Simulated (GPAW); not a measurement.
# CdO (Monteponite) (Fm-3m) in GPAW: notebook

One crystal, CdO (Monteponite), is run at these levels: LDA, RPBE+D3, RPBE, mBEEF; tasks: band structure, equation of state.

All numbers are computed with GPAW 26.7.0; they aren't measurements. Logs are shortened: lines on timing, memory, paths and dates and some standing lists are left out, and cuts for length are marked. The log counts tension as positive stress, the text compression.

## (1) The crystal as given

It takes space group Fm-3m (No. 225, cubic). The conventional cell has a = 4.699 Å, b = 4.699 Å, c = 4.699 Å, α = 90.00°, β = 90.00°, γ = 90.00°. Cd (site symmetry m-3m) is surrounded by 6 O at 2.35 Å. O (site symmetry m-3m) is surrounded by 6 Cd at 2.35 Å.

## (2) Band structure, LDA

run.py

```python
from ase.dft.bandgap import bandgap
from ase.io import read, write
from ase.units import GPa
from gpaw import GPAW, PW

atoms = read('CdO.cif')

calc = GPAW(mode=PW(1600),
            xc='LDA',
            kpts={'size': (8, 8, 8), 'gamma': True},
            occupations={'name': 'fermi-dirac', 'width': 0.05},
            setups='hgh',
            nbands=-9,
            convergence={'density': 1e-05, 'energy': 1e-05},
            maxiter=150,
            txt='gpaw.txt')
atoms.calc = calc
energy = atoms.get_potential_energy()
forces = atoms.get_forces()
stress = atoms.get_stress()
calc.write('gs.gpw')
write('result.traj', atoms)
print(f'Energy: {energy:.6f} eV')
print('Forces (eV/A):')
print(forces.round(4))
print('Stress (GPa):', (stress / GPa).round(3))
print('Fermi level:', round(calc.get_fermi_level(), 4), 'eV')
print(f'Gap: {bandgap(calc)[0]:.4f} eV, direct: {bandgap(calc, direct=True)[0]:.4f} eV')

path = atoms.cell.bandpath('GXWKGLUWLK,UX', npoints=60, eps=1e-4)
bs_calc = calc.fixed_density(kpts=path, symmetry='off', nbands=-17,
                             convergence={'bands': 'CBM+6.0', 'eigenstates': 1e-6}, txt='bands.txt')
bs = bs_calc.band_structure()
bs.write('bs.json')
print(f'Gap on the path: {bandgap(bs_calc)[0]:.4f} eV')
```

CdO.cif

```cif
data_CdO
_cell_length_a 3.32269476
_cell_length_b 3.32269476
_cell_length_c 3.32269476
_cell_angle_alpha 60.00000000
_cell_angle_beta 60.00000000
_cell_angle_gamma 60.00000000
_space_group_name_H-M_alt 'P1'
_space_group_name_Hall 'P 1'
_space_group_IT_number 1
loop_
_space_group_symop_operation_xyz
'x,y,z'
loop_
_atom_site_label
_atom_site_type_symbol
_atom_site_symmetry_multiplicity
_atom_site_Wyckoff_symbol
_atom_site_fract_x
_atom_site_fract_y
_atom_site_fract_z
_atom_site_occupancy
Cd1 Cd 1 a 0.0000000000 0.0000000000 0.0000000000 1
O1 O 1 a 0.5000000000 0.5000000000 0.5000000000 1
```

Potentials or basis: HGH pseudopotentials, pw.

Started as:

```console
$ OMP_NUM_THREADS=1 python run.py
```

gpaw.txt:

```text
__  _  _
 | _ |_)|_||  |
 |__||  | ||/\| - 26.7.0

Input parameters:
  mode=PW(ecut=1600.0),
  convergence={'density': 1e-05, 'energy': 1e-05},
  kpts=MonkhorstPack(size=(8, 8, 8), gamma=True),
  maxiter=150,
  nbands=-9,
  occupations=Occupations(name='fermi-dirac', width=0.05),
  setups={'default': 'hgh'},
  xc=XC(name='LDA')

Diagonalizing LCAO Hamiltonian
Converting LCAO to pw mode

                 O

       Cd

Atoms  # Å, Bohr magnetons
|   | symbol |        x |        y |        z |    initial magnetic moments |
|---|--------|----------|----------|----------|-----------------------------|
| 0 |     Cd | 0.000000 | 0.000000 | 0.000000 | ( 0.0000,  0.0000,  0.0000) |
| 1 |      O | 3.322695 | 1.918359 | 1.356484 | ( 0.0000,  0.0000,  0.0000) |

Unit cell  # Å
| periodic |        x |        y |        z |  lengths |    angles |
|----------|----------|----------|----------|----------|-----------|
|      yes | 3.322695 | 0.000000 | 0.000000 | 3.322695 | 60.000000 |
|      yes | 1.661347 | 2.877538 | 0.000000 | 3.322695 | 60.000000 |
|      yes | 1.661347 | 0.959179 | 2.712969 | 3.322695 | 60.000000 |

Number of symmetries: 48
Symmetry operations  # r_c * U_cc + t_c -> r_c
|    | kind |            matrix            |
|----|------|------------------------------|
|  0 |  σ   |  1, 0, 0,  1, 0,-1,  1,-1, 0 |
|  1 |  C2  |  1, 0, 0,  1,-1, 0,  1, 0,-1 |
|  2 |  E   |  1, 0, 0,  0, 1, 0,  0, 0, 1 |
|  3 |  σ   |  1, 0, 0,  0, 0, 1,  0, 1, 0 |
|  4 |  C4  |  1, 0,-1,  1, 0, 0,  1,-1, 0 |
|  5 |  S6  |  1, 0,-1,  1,-1, 0,  1, 0, 0 |
|  6 |  σ   |  1, 0,-1,  0, 1,-1,  0, 0,-1 |
|  7 |  C3  |  1, 0,-1,  0, 0,-1,  0, 1,-1 |
|  8 |  S6  |  1,-1, 0,  1, 0, 0,  1, 0,-1 |
|  9 |  C4  |  1,-1, 0,  1, 0,-1,  1, 0, 0 |
| 10 |  C3  |  1,-1, 0,  0,-1, 1,  0,-1, 0 |
| 11 |  σ   |  1,-1, 0,  0,-1, 0,  0,-1, 1 |
| 12 |  σ   |  0, 1, 0,  1, 0, 0,  0, 0, 1 |
| 13 |  C4  |  0, 1, 0,  0, 1,-1, -1, 1, 0 |
| 14 |  C3  |  0, 1, 0,  0, 0, 1,  1, 0, 0 |
| 15 |  S6  |  0, 1, 0, -1, 1, 0,  0, 1,-1 |
| 16 |  C2  |  0, 1,-1,  1, 0,-1,  0, 0,-1 |
| 17 |  σ   |  0, 1,-1,  0, 1, 0, -1, 1, 0 |
| 18 |  S4  |  0, 1,-1,  0, 0,-1,  1, 0,-1 |
| 19 |  C4  |  0, 1,-1, -1, 1, 0,  0, 1, 0 |
| 20 |  C3  |  0, 0, 1,  1, 0, 0,  0, 1, 0 |
| 21 |  σ   |  0, 0, 1,  0, 1, 0,  1, 0, 0 |
| 22 |  S6  |  0, 0, 1,  0,-1, 1, -1, 0, 1 |
| 23 |  C4  |  0, 0, 1, -1, 0, 1,  0,-1, 1 |
| 24 |  S4  |  0, 0,-1,  1, 0,-1,  0, 1,-1 |
| 25 |  C3  |  0, 0,-1,  0, 1,-1,  1, 0,-1 |
| 26 |  C2  |  0, 0,-1,  0,-1, 0, -1, 0, 0 |
| 27 |  S6  |  0, 0,-1, -1, 0, 0,  0,-1, 0 |
| 28 |  S4  |  0,-1, 1,  1,-1, 0,  0,-1, 0 |
| 29 |  C4  |  0,-1, 1,  0, 0, 1, -1, 0, 1 |
| 30 |  C2  |  0,-1, 1,  0,-1, 0,  1,-1, 0 |
| 31 |  σ   |  0,-1, 1, -1, 0, 1,  0, 0, 1 |
| 32 |  C3  |  0,-1, 0,  1,-1, 0,  0,-1, 1 |
| 33 |  S6  |  0,-1, 0,  0, 0,-1, -1, 0, 0 |
| 34 |  S4  |  0,-1, 0,  0,-1, 1,  1,-1, 0 |
| 35 |  C2  |  0,-1, 0, -1, 0, 0,  0, 0,-1 |
| 36 |  C2  | -1, 1, 0,  0, 1, 0,  0, 1,-1 |
| 37 |  S6  | -1, 1, 0,  0, 1,-1,  0, 1, 0 |
| 38 |  S4  | -1, 1, 0, -1, 0, 1, -1, 0, 0 |
| 39 |  C3  | -1, 1, 0, -1, 0, 0, -1, 0, 1 |
| 40 |  S6  | -1, 0, 1,  0, 0, 1,  0,-1, 1 |
| 41 |  C2  | -1, 0, 1,  0,-1, 1,  0, 0, 1 |
| 42 |  C3  | -1, 0, 1, -1, 1, 0, -1, 0, 0 |
| 43 |  S4  | -1, 0, 1, -1, 0, 0, -1, 1, 0 |
| 44 |  C2  | -1, 0, 0,  0, 0,-1,  0,-1, 0 |
| 45 |  i   | -1, 0, 0,  0,-1, 0,  0, 0,-1 |
| 46 |  σ   | -1, 0, 0, -1, 1, 0, -1, 0, 1 |
| 47 |  C2  | -1, 0, 0, -1, 0, 1, -1, 1, 0 |

[... 58 lines left out ...]
      Number of spherical harmonics: 1
        l=0, rc=8.9500 Bohr: 1s e=-0.217 f=2.000
      Number of RI-basis functions 0

  HGH setup for O
      Valence Z=6, rloc=0.24762
      Local part coeffs: -16.58032, 2.39570
      Projectors:
          l=0, rc=0.22179
          l=1, rc=0.25683
      Diagonal coefficients of nonlocal parts:
          l=0: 18.26692
          l=1:  0.00000

    LCAO basis set for O:
      Name: atompaw.sz
      This basis set was not loaded from a file
      Number of radial functions: 2
      Number of spherical harmonics: 4
        l=0, rc=8.9500 Bohr: 1s e=-0.871 f=2.000
        l=1, rc=8.9500 Bohr: 1p e=-0.338 f=4.000
      Number of RI-basis functions 0

Reference energy: 0.000000  # eV

eigensolver:
  PPCG
  Converge bands: occupied
  niter=2

density mixing:
  MSR1-Mixer
  Pratt-step length: 0.05
  Maximum mixing coefficient: 0.75
  Old densities: 10
  SVD Regularization: 0.005
  Good broyden scale: 1.0
  Trust region scale: 1.0
  Backstep threshold: 4.0
  History deletion threshold: 6.0
  Fourier metric: weight=20.0, sigma=0.015

occupation numbers:
  Fermi-Dirac:
    width: 0.0500  # eV

poisson solver:
  ecut: 12800.0  # eV

xc functional:
  name: None

convergence criteria:
- Maximum integral of absolute [dens]ity change: 1e-05 electrons / valence electron
- Maximum [total energy] change in last 3 cyles: 1e-05 eV / valence electron
- Maximum integral of absolute [eigenst]ate change: 4e-08 eV^2 / valence electron
maximum number of iterations: 150

SCF iterations
|iter     | |      energy | eigst |  dens |
|---------|-|-------------|-------|-------|
|iter:   1| | -465.374623 | +0.57 |       |
|iter:   2| | -465.111498 | -1.32 | -0.68 |
|iter:   3| | -464.403328 | -1.19 | -0.74 |
|iter:   4| | -464.373817 | -3.03 | -1.19 |
|iter:   5| | -464.367790 | -2.58 | -1.48 |
|iter:   6| | -464.367832 | -4.92 | -2.56 |
|iter:   7| | -464.367844c| -5.80 | -2.89 |
|iter:   8| | -464.367844c| -8.01c| -4.63 |
|iter:   9| | -464.367844c| -8.71c| -5.15c|

Converged in 9 steps
Energy contributions relative to reference atoms: (reference = 0.000000)

Energy contributions:
  Kinetic:         369.854832
  Coulomb:        -680.572865
  Zero:            -48.636919
  External:          0.000000
  Xc:             -105.012803
  Entropy:          -0.000177
  Spinorbit:         0.000000
  ----------------------------
  Free energy:    -464.367933
  Extrapolated:   -464.367844

dipole moment: (-6.645390, -3.836717, -2.712969)  # |e|*Ang

Fermi level: 1.448
Eigenvalues  # (at kpt = [0.000, 0.000, 0.000])
| band index |      eig [eV] | occ [0-2] |
|------------|---------------|-----------|
|          0 |       -15.285 |     2.000 |
|          1 |         0.835 |     2.000 |
|          2 |         0.835 |     2.000 |
|          3 |         0.835 |     2.000 |
|          4 |         1.570 |     0.160 |
|          5 |        17.316 |     0.000 |
|          6 |        17.316 |     0.000 |
|          7 |        17.316 |     0.000 |
|          8 |        18.469 |     0.000 |
|          9 |        19.287 |     0.000 |
|         10 |        19.287 |     0.000 |
|         11 |        19.287 |     0.000 |
|         12 |        22.066 |     0.000 |

Gap: 0.434 eV
Transition (v -> c):
  (s=0, k=9, n=3, [0.38, 0.25, 0.25]) -> (s=0, k=0, n=4, [0.00, 0.00, 0.00])
Direct/indirect transitions are different
Direct gap: 0.735 eV
Transition at: (s=0, k=0, n=3, [0.00, 0.00, 0.00])

Forces  # eV/Ang
|        x |       y |       z |
|----------|---------|---------|
|  0.00000 | 0.00000 | 0.00000 |  # Cd   0
| -0.00000 | 0.00000 | 0.00000 |  # O    1

Stress tensor  # eV/Ang^3
|         x |         y |         z |
|-----------|-----------|-----------|
|  0.345753 | -0.000000 | -0.000000 |
| -0.000000 |  0.345753 | -0.000000 |
| -0.000000 | -0.000000 |  0.345753 |

# Writing to gs.gpw (mode='')
```

Wall time 42 s (1 thread of Arm Neoverse V2, shared host); peak memory 0.36 GiB.

Results:

* Free energy: -464.3679 eV
* Pressure: -55.4 GPa
* Band gap on the k mesh: 0.43 eV, indirect (least direct gap 0.74 eV)
* Band gap along the path: 0.43 eV, indirect (least direct gap 0.74 eV)

Levels at the corners of the path, in eV from the valence-band top:
```tsv
point	band 1	band 2	band 3	band 4	band 5
Γ	-16.43	-0.31	-0.31	-0.31	0.43
X	-14.70	-3.94	-1.51	-1.51	4.59
W	-14.86	-2.72	-2.72	-1.73	6.75
K	-14.91	-3.25	-2.64	-0.96	6.19
Γ	-16.43	-0.31	-0.31	-0.31	0.43
L	-15.65	-4.27	-0.05	-0.05	5.25
U	-14.91	-3.25	-2.64	-0.96	6.19
W	-14.86	-2.72	-2.72	-1.73	6.75
L	-15.65	-4.27	-0.05	-0.05	5.25
K	-14.91	-3.25	-2.64	-0.96	6.19
U	-14.91	-3.25	-2.64	-0.96	6.19
X	-14.70	-3.94	-1.51	-1.51	4.59
```

Caveat: the pressure on the cell as given is tens of GPa; HGH potentials are hard and often keep d shells in the core, so these values are rough. As with any semilocal functional, this LDA gap is likely too small.

## (3) Equation of state, RPBE+D3

run.py

```python
from ase.calculators.mixing import SumCalculator
from ase.eos import EquationOfState
from ase.io import Trajectory, read
from ase.units import GPa
from dftd3.ase import DFTD3
from gpaw import GPAW, PW

atoms = read('POSCAR')

traj = Trajectory('eos.traj', 'w')
volumes, energies = [], []
for x in [0.94, 0.96, 0.98, 1.0, 1.02, 1.04, 1.06]:
    a = atoms.copy()
    a.set_cell(atoms.cell * x**(1 / 3), scale_atoms=True)
    calc = GPAW(mode=PW(800),
                xc='RPBE',
                kpts={'size': (8, 8, 8), 'gamma': True},
                occupations={'name': 'fermi-dirac', 'width': 0.05},
                nbands=18,
                convergence={'density': 1e-05, 'energy': 1e-05},
                maxiter=150,
                txt=f'eos-{x:.2f}.txt')
    a.calc = SumCalculator([calc, DFTD3(method='rpbe', damping='d3zero')])
    energies.append(a.get_potential_energy())
    volumes.append(a.get_volume())
    p = -a.get_stress()[:3].mean() / GPa
    calc.write(f'eos-{x:.2f}.gpw')
    traj.write(a)
    print(f'{x:.2f} {volumes[-1]:10.4f} A^3 {energies[-1]:14.6f} eV {p:9.3f} GPa', flush=True)

v0, e0, B = EquationOfState(volumes, energies, eos='birchmurnaghan').fit()
print(f'V0 = {v0:.4f} A^3, E0 = {e0:.6f} eV, B0 = {B / GPa:.2f} GPa')
```

POSCAR

```
CdO
1.0
    0.0000000000      2.3495000000      2.3495000000
    2.3495000000      0.0000000000      2.3495000000
    2.3495000000      2.3495000000      0.0000000000
Cd O
1 1
Direct
    0.0000000000      0.0000000000      0.0000000000
    0.5000000000      0.5000000000      0.5000000000
```

Potentials or basis: the program's PAW data sets (release 1.2.1) made for this functional, pw.

Started as:

```console
$ OMP_NUM_THREADS=1 python run.py
```

It took 98 s on 1 thread of Arm Neoverse V2, shared host; peak memory 0.29 GiB.

It converged, with:

```
Equilibrium volume : 13.87 Å³/atom (rough: see the caveat)
Bulk modulus       : 114 GPa (rough)
```

Energy against volume, from the lowest point:
```csv
volume (Å³/atom),energy (meV/atom)
12.191,91.27
12.451,62.74
12.710,40.26
12.970,23.26
13.229,11.22
13.488,3.59
13.748,0.00
```

Caveat: the minimum lies near or beyond the end of the volumes run.

## (4) Band structure, LDA

run.py

```python
from ase.dft.bandgap import bandgap
from ase.io import read, write
from ase.units import GPa
from gpaw import GPAW, PW, setup_paths

setup_paths.insert(0, '.')

atoms = read('POSCAR')

calc = GPAW(mode=PW(800),
            xc='LDA',
            kpts={'size': (8, 8, 8), 'gamma': True},
            occupations={'name': 'fermi-dirac', 'width': 0.05},
            nbands=18,
            convergence={'density': 1e-05, 'energy': 1e-05},
            maxiter=150,
            txt='gpaw.txt')
atoms.calc = calc
energy = atoms.get_potential_energy()
forces = atoms.get_forces()
stress = atoms.get_stress()
calc.write('gs.gpw')
write('result.traj', atoms)
print(f'Energy: {energy:.6f} eV')
print('Forces (eV/A):')
print(forces.round(4))
print('Stress (GPa):', (stress / GPa).round(3))
print('Fermi level:', round(calc.get_fermi_level(), 4), 'eV')
print(f'Gap: {bandgap(calc)[0]:.4f} eV, direct: {bandgap(calc, direct=True)[0]:.4f} eV')

path = atoms.cell.bandpath('GXWKGLUWLK,UX', npoints=60, eps=1e-4)
bs_calc = calc.fixed_density(kpts=path, symmetry='off', nbands=27,
                             convergence={'bands': 'CBM+6.0', 'eigenstates': 1e-6}, txt='bands.txt')
bs = bs_calc.band_structure()
bs.write('bs.json')
print(f'Gap on the path: {bandgap(bs_calc)[0]:.4f} eV')
```

POSCAR is that of step 3.

Potentials or basis: PAW data sets generated in the run's folder for this functional, pw.

Started as:

```console
$ gpaw-setup -f LDA Cd O
$ OMP_NUM_THREADS=1 python run.py
```

gpaw.txt:

```text
__  _  _
 | _ |_)|_||  |
 |__||  | ||/\| - 26.7.0

Input parameters:
  mode=PW(ecut=800.0),
  convergence={'density': 1e-05, 'energy': 1e-05},
  kpts=MonkhorstPack(size=(8, 8, 8), gamma=True),
  maxiter=150,
  nbands=18,
  occupations=Occupations(name='fermi-dirac', width=0.05),
  xc=XC(name='LDA')

Diagonalizing LCAO Hamiltonian
Converting LCAO to pw mode

               O

       Cd

Atoms  # Å, Bohr magnetons
|   | symbol |        x |        y |        z |    initial magnetic moments |
|---|--------|----------|----------|----------|-----------------------------|
| 0 |     Cd | 0.000000 | 0.000000 | 0.000000 | ( 0.0000,  0.0000,  0.0000) |
| 1 |      O | 2.349500 | 2.349500 | 2.349500 | ( 0.0000,  0.0000,  0.0000) |

Unit cell  # Å
| periodic |        x |        y |        z |  lengths |    angles |
|----------|----------|----------|----------|----------|-----------|
|      yes | 0.000000 | 2.349500 | 2.349500 | 3.322695 | 60.000000 |
|      yes | 2.349500 | 0.000000 | 2.349500 | 3.322695 | 60.000000 |
|      yes | 2.349500 | 2.349500 | 0.000000 | 3.322695 | 60.000000 |

Number of symmetries: 48
[... 190 lines left out ...]

Converged in 9 steps
Energy contributions relative to reference atoms: (reference = -154063.874720)

Energy contributions:
  Kinetic:          22.576785
  Coulomb:         -19.993793
  Zero:              0.168463
  External:          0.000000
  Xc:              -12.540818
  Entropy:          -0.000920
  Spinorbit:         0.000000
  ----------------------------
  Free energy:      -9.790283
  Extrapolated:     -9.789823

dipole moment: (-15.386596, -15.386596, -15.386596)  # |e|*Ang

Fermi level: 6.163
Eigenvalues  # (at kpt = [0.000, 0.000, 0.000])
| band index |      eig [eV] | occ [0-2] |
|------------|---------------|-----------|
|          0 |       -11.122 |     2.000 |
|        ... |               |           |
|          2 |        -0.590 |     2.000 |
|          3 |        -0.590 |     2.000 |
|          4 |        -0.297 |     2.000 |
|          5 |        -0.297 |     2.000 |
|          6 |         4.574 |     2.000 |
|          7 |         4.574 |     2.000 |
[... 8 lines left out ...]
|         16 |        23.828 |     0.000 |
|         17 |        29.085 |     0.000 |

No gap
No difference between direct/indirect transitions

Forces  # eV/Ang
|       x |       y |       z |
|---------|---------|---------|
| 0.00000 | 0.00000 | 0.00000 |  # Cd   0
| 0.00000 | 0.00000 | 0.00000 |  # O    1

Stress tensor  # eV/Ang^3
|        x |         y |         z |
|----------|-----------|-----------|
| 0.040647 |  0.000000 |  0.000000 |
| 0.000000 |  0.040647 | -0.000000 |
| 0.000000 | -0.000000 |  0.040647 |

# Writing to gs.gpw (mode='')
```

It took 32 s on 1 thread of Arm Neoverse V2, shared host; peak memory 0.25 GiB.

Results:

```
Free energy             : -9.7903 eV
Pressure                : -6.5 GPa
Band gap along the path : none (metal or under the smearing width)
```

Levels at the corners of the path, in eV from the Fermi level:
```csv
point,band 5,band 6,band 7,band 8,band 9,band 10
Γ,-6.46,-6.46,-1.59,-1.59,-1.59,-0.68
X,-6.03,-5.71,-4.61,-2.57,-2.57,3.48
W,-6.03,-5.82,-3.22,-3.22,-2.08,5.62
K,-6.12,-6.03,-3.62,-3.10,-1.46,5.03
Γ,-6.46,-6.46,-1.59,-1.59,-1.59,-0.68
L,-6.18,-6.18,-3.98,-0.14,-0.14,4.09
U,-6.12,-6.03,-3.62,-3.10,-1.46,5.03
W,-6.03,-5.82,-3.22,-3.22,-2.08,5.62
L,-6.18,-6.18,-3.98,-0.14,-0.14,4.09
K,-6.12,-6.03,-3.62,-3.10,-1.46,5.03
U,-6.12,-6.03,-3.62,-3.10,-1.46,5.03
X,-6.03,-5.71,-4.61,-2.57,-2.57,3.48
```

Caveat: this crystal is a semiconductor, whose small gap the functional closes, so the metal is an error of the method.

(Continued in part 2 of 2.)
